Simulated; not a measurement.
Space group Fm-3m (No. 225). a = 7.676 Å, b = 7.676 Å, c = 7.676 Å, α = 90.00°, β = 90.00°, γ = 90.00°
| atom | site | symmetry | x | y | z |
| --- | --- | --- | --- | --- | --- |
| K | 8c | -43m | 0.2500 | 0.7500 | 0.7500 |
| Se | 4a | m-3m | 0.0000 | 0.0000 | 0.0000 |

Equation of state of this K$_{2}$Se structure (not necessarily the ground state), with shape and atoms relaxed at each volume where symmetry leaves them free. Level of theory: DFT r2SCAN, scalar-relativistic, plane waves, PAW.

Plane waves to 500 eV, a k mesh through Γ of 6×6×6 on the computed 3-atom cell and Gaussian smearing (0.02 eV); no spin polarisation.

```tsv
V (Å³/atom)	E − E(largest V) (meV/atom)	P (GPa)	gap on mesh (eV)
35.428	2.84	1.30	2.69
36.559	-3.88	0.62	2.62
37.690	-6.16	0.04	2.55
38.820	-4.68	-0.45	2.48
39.951	0.00	-0.87	2.42
```

Task: Fit a third-order Birch–Murnaghan equation to E(V).

Result: V0 = 37.78 Å³/atom, B0 = 18 GPa, B0' = 4.4.

Time and hardware: 5 of the runs behind this (inputs of 3 atoms) took 4.7 to 10 s of wall time each (median 5.7 s), on one thread of Intel Xeon Platinum 8488C (Sapphire Rapids). The hosts were shared, so the times are rough. The program was a development build.
